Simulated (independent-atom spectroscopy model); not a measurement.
Model calculation of the refractive index n = 1 − δ + i β from Henke atomic scattering factors, independent atoms; the tables cover 30 eV to 30 keV.

The intended calculation: La₄Ru₆O₁₉, density 6.481 g/cm³, photon energy 6403.8 eV.

Question: This was typed. What does the program do?

```yaml
formula: La4Ru6O19
density: -6.481   # g/cm3
photon_energy: 6403.8   # eV
```

Answer: It refuses the input: density must be positive. The density has a minus sign. The sound input gives δ = 2.774e-05 and β = 3.831e-06.
